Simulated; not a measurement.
Input of a run:

The input input.yaml:

```yaml
crystal:
  lattice:
    - [0.0, 2.0743724656, 2.0743724656]
    - [2.0743724656, 0.0, 2.0743724656]
    - [2.0743724656, 2.0743724656, 0.0]
  atoms:
    - { symbol: Nb, position: [0.0, 0.0, 0.0] }
    - { symbol: C, position: [0.5, 0.5, 0.5] }
hamiltonian:
  xc: r2scan
  pseudopotentials: { kind: paw, source: dft }
  dispersion: d4
kpoints:
  mp_grid: { grid: [10, 10, 10] }
scf:
  occupations: { method: methfessel_paxton, width: 0.1 }
output:
  forces: true
  stress: true
  eigenvalues: true
  efg: {}
  write_density: true
  write_potential: true
  elf: true
  volumetric_format: npy
```

Potentials or basis: built-in PAW earlier set.

Command:

```console
$ dft run input.yaml --threads 1 --pin off --max-ram 2560MiB --backend cpu --events-out ev --progress --plain --runs-dir out
```

(1) Predict the band gap on the k mesh.

(2) Estimate the pressure.

Results:

(1) none (metal or under the smearing width).

(2) 113.2 GPa.

Caveat: pairwise dispersion overbinds metals, which lowers pressure and volume; the PAW data sets come from PBE, with cores solved anew for the run's functional, which leaves a small shift of forces and pressure.

Time and hardware: the run behind this (2 atoms in its input) took 9.6 s of wall time on one thread of Arm Neoverse V1, with a peak memory of 0.42 GiB. The host was shared, so the time is rough. The program was a development build.
